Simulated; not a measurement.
## MoIr, a database entry at a rescaled volume

```yaml
crystal:
  lattice:
    - [4.43868, 0.00000, 0.00000]
    - [0.00000, 2.75801, 0.00000]
    - [0.00000, 0.00000, 4.81450]
  atoms:
    - { symbol: Ir, position: [0.25000, 0.50000, 0.66700] }
    - { symbol: Ir, position: [0.75000, 0.50000, 0.33300] }
    - { symbol: Mo, position: [0.25000, 0.00000, 0.16700] }
    - { symbol: Mo, position: [0.75000, 0.00000, 0.83300] }
```

Method: PBE, no spin polarisation; PAW, plane waves to 420 eV, 8×12×7 Γ-centred mesh, fermi-dirac occupations (width 0.1 eV), atoms fixed.

Is it stable against the elements?

-0.32 eV an atom against the elements' usual phases (free molecules for gases, crystals otherwise, with no correction for O₂ or N₂), so it is bound against them; other compounds may still compete. Relaxing would lower it.

Give the Bader charges.

Bader charges in e: Mo +0.78, Ir -0.78. In the mean Mo gives up most and Ir takes most.

Is there a gap?

It is a metal, with about 3.1 states/eV a cell as the mean within 0.25 eV of the Fermi level, mostly Mo d (54 %) and Ir d (34 %).

Is the cell too large or too small?

The pressure is 4.9 GPa (compression positive), so with the atoms held at these fractions the cell would first expand. The principal stresses 4.3, 4.6, 5.7 GPa differ, so its shape would change too.

Origin: a database entry at a rescaled volume.

Run time: the run behind this (4 atoms in its input) took 25 s of wall time on one thread (processor not recorded). The program was a development build.
